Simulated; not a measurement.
Computed with DFT PBE, scalar-relativistic, plane waves, PAW. All cells share a 420 eV cutoff and Γ-centred k meshes spaced at most about 0.3 Å⁻¹ (about 0.25 or finer for metals, 2π included). No spin polarisation in the final relaxations.

All energies are static (0 K, no zero-point motion).

Compare these two cells of PdPt, each relaxed at this level.

A.

```xyz
2
Lattice="2.6895 0.0000 0.0000 -1.3448 2.3292 0.0000 0.0000 0.0000 5.3347" Properties=species:S:1:pos:R:3 pbc="T T T"
Pd    0.0000    0.0000    0.0000
Pt    0.0000    0.0000    2.6673
```

B.

```xyz
2
Lattice="0.0000 2.6178 2.6178 2.6178 0.0000 2.6178 2.6178 2.6178 0.0000" Properties=species:S:1:pos:R:3 pbc="T T T"
Pd    2.6178    2.6178    2.6178
Pt    0.0000    0.0000    0.0000
```

Question: Which would you expect to be lower, and how large is the difference?

Answer: A is lower, by 0.35 eV/atom. A has space group P6/mmm (No. 191), 16.7 Å³/atom and no gap on its mesh; B has the rock salt type, space group Fm-3m (No. 225), 17.9 Å³/atom and no gap. Counting all near atoms (those within 1.25 times the shortest distance at each site), A has Pd 8, Pt 8 and B has Pd 6, Pt 6. The denser one is the lower, and pressure would at first widen the difference. Even the lower one lies +0.18 eV/atom against the reference forms of the elements (uncorrected), so neither is stable at this level. In A, Pd has 2 Pt at 2.67 Å and 6 Pd at 2.69 Å; Pt has 2 Pd at 2.67 Å and 6 Pt at 2.69 Å. In B, around Pd lie 6 Pt at 2.62 Å; around Pt lie 6 Pd at 2.62 Å. Both come from invented guesses. A third cell relaxed alike, in R-3m (a Materials Project cell), lies 216 meV/atom below the lower of the two.

These runs have no spin–orbit coupling, which can matter for Pt. Cells relaxed within their symmetry can be saddle points.

Run times: 3 of the runs behind this (PBE cell relaxation; inputs of 2 atoms) took 16 s to 2.3 min of wall time each, on one thread of Intel Xeon 6975P-C (Granite Rapids). Launch command: `dft run input.yaml --threads 1 --pin off --max-ram 2560MiB --backend cpu --events-out ev --progress --plain --runs-dir out`. The hosts were shared, so the times are rough. The program was a development build.
